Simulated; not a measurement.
A plane-wave DFT run (scalar-relativistic PAW potentials unless the input names others): input and command.

```yaml
crystal:
  lattice:
    - [0.0, 3.0443444327, 3.0443444327]
    - [3.0443444327, 0.0, 3.0443444327]
    - [3.0443444327, 3.0443444327, 0.0]
  atoms:
    - { symbol: Ba, position: [0.0, 0.0, 0.0] }
    - { symbol: F, position: [0.25, 0.25, 0.25] }
    - { symbol: F, position: [0.75, 0.75, 0.75] }
basis:
  ecutwfc: 420
kpoints:
  mp_grid: { grid: [6, 5, 7] }
hamiltonian:
  xc: pbe
scf:
  occupations: { method: gaussian, width: 0.02 }
  max_iter: 50
output:
  forces: true
  eigenvalues: true
  stress: true
```

```bash
dft run input.yaml --threads 1 --pin off --max-ram 1331MiB --backend cpu --events-out ev --progress --plain --runs-dir out
```

Abridged log:
```
Warning: crystal.symmetry: narrowed to the stabiliser of the k-point mesh — unitary ops 48 → 2; excluded 46 operations that carry a point of the 6×5×7 mesh (shift [0, 0, 0]) off the mesh (the run samples exactly the mesh kpoints.mp_grid names, as under crystal.symmetry.detect: false, and its converged state has the mesh's symmetry, not the crystal's; ε∞, the Born charges and the force constants of a linear response (`dielectric:` by the response, `phonons.method: dfpt`) are averaged over those of the crystal's operations that the state keeps within a tolerance, where `mesh_tensors`, `unaverage ...
Pseudopotentials: kind: paw
Pseudopotential: Ba, paw, valence charge 10, recommended cutoff 420 eV (normal)
Pseudopotential: F, paw, valence charge 7, recommended cutoff 420 eV (normal)
Functional definition: PBE
Crystal: 3 atoms, lattice volume = 56.430 Å³
Basis set: ecut = 420 eV, 1067 PW (Γ), exchange–correlation on 60×60×60 points (8 copies of the dense FFT grid, shifted against one another)
Bands: 16, of which v1, the nominal top of the filled ones, is band 12 counted from 1 (11 counted from 0)
Symmetry: 2 space group operations
k-points: 106 of 210
Initial density: superposition of atomic densities (neutral atoms: chi_scale 0, normalization atom), corrected by the library's trained network
Initial wavefunctions: pseudopotential atomic-orbital guess
Functional: x = pbe(κ = 0.804, μ = 0.21951497), c = pbe(β = 0.06672455)
SCF iter   1: F=—  HF=-7572.343976 eV  |F-HF|=—  |Δ(HF+E_count)|=         —  Δρ=5.17e-4  dr2=7.48e-5  ethr=1.77e-3  ⟨swp⟩=8.0  Hψ=12212  notcnv=0
SCF iter   2: F=—  HF=-7572.344541 eV  |F-HF|=—  |Δ(HF+E_count)|=   5.65e-4  Δρ=7.10e-4  dr2=2.09e-4  ethr=3.12e-7  ⟨swp⟩=2.1  Hψ=4252  notcnv=0
SCF iter   3: F=—  HF=-7572.344529 eV  |F-HF|=—  |Δ(HF+E_count)|=   1.13e-5  Δρ=2.24e-4  dr2=1.99e-5  ethr=3.12e-7  ⟨swp⟩=2.3  Hψ=2743  notcnv=0
SCF iter   4: F=—  HF=-7572.344599 eV  |F-HF|=—  |Δ(HF+E_count)|=   6.96e-5  Δρ=1.80e-4  dr2=1.51e-5  ethr=8.31e-8  ⟨swp⟩=2.0  Hψ=3108  notcnv=0
SCF iter   5: F=—  HF=-7572.344596 eV  |F-HF|=—  |Δ(HF+E_count)|=   2.70e-6  Δρ=9.11e-5  dr2=3.66e-6  ethr=6.29e-8  ⟨swp⟩=2.0  Hψ=2301  notcnv=0
SCF iter   6: F=—  HF=-7572.344596 eV  |F-HF|=—  |Δ(HF+E_count)|=   8.46e-7  Δρ=3.59e-5  dr2=6.09e-7  ethr=1.53e-8  ⟨swp⟩=2.7  Hψ=2333  notcnv=0
SCF iter   7: F=-7572.344595 eV  HF=-7572.344595 eV  |F-HF|=3.90e-8  |Δ(HF+E_count)|=   1.64e-7  Δρ=9.57e-6  dr2=4.33e-8  ethr=4.17e-10  ⟨swp⟩=3.0  Hψ=6999  notcnv=0
SCF 1 converged in 7 iterations: F = -7572.344595 eV  dr2 = 4.33e-8
SCF converged after 7 iterations
Free energy (F): -7572.344595 eV
Harris-Foulkes:  -7572.344595 eV  (|F-HF|=3.90e-8)
Internal energy: -7572.344595 eV  (E = F + TS)
E sigma→0 (E₀):  -7572.344595 eV
Fermi energy:    7.186182 eV
--- Forces (eV/Å), atoms counted from 1 ---
  atom   1  Ba     0.00000000     0.00000000     0.00000000
  atom   2  F      0.00000357    -0.00001024    -0.00000403
  atom   3  F     -0.00000357     0.00001024     0.00000403
--- Stress (GPa, compression-positive) ---
        4.968718      -0.000016       0.000149
       -0.000016       4.968359       0.000161
        0.000149       0.000161       4.968271
  P = ⅓ Tr σ = 4.9684 GPa (49.684 kbar)
```

One setting here is unusual or wrong in general: a mesh that breaks the symmetry (kpoints.mp_grid.grid: [6, 6, 6] → [6, 5, 7]). For this cell it did little harm to the result: the run converged in 7 SCF iterations (reference: 7) with an energy at zero smearing 0.01 meV/atom below the reference's, pressure 4.97 GPa, largest force 0.000 eV/Å, gap on the mesh 7.08 eV. The program drops the symmetry operations that the mesh breaks, which leaves more k-points to solve, 106 here. A reference run from the same start on usual settings converged with pressure 4.97 GPa, largest force 0.000 eV/Å, gap on the mesh 7.11 eV.

Timing: of two timed runs behind this (inputs of 3 atoms), the shorter took 2.6 s of wall time and the longer 11 s, on one thread (processor not recorded). Of these: PBE single point, 2.6 s. The program was a development build.
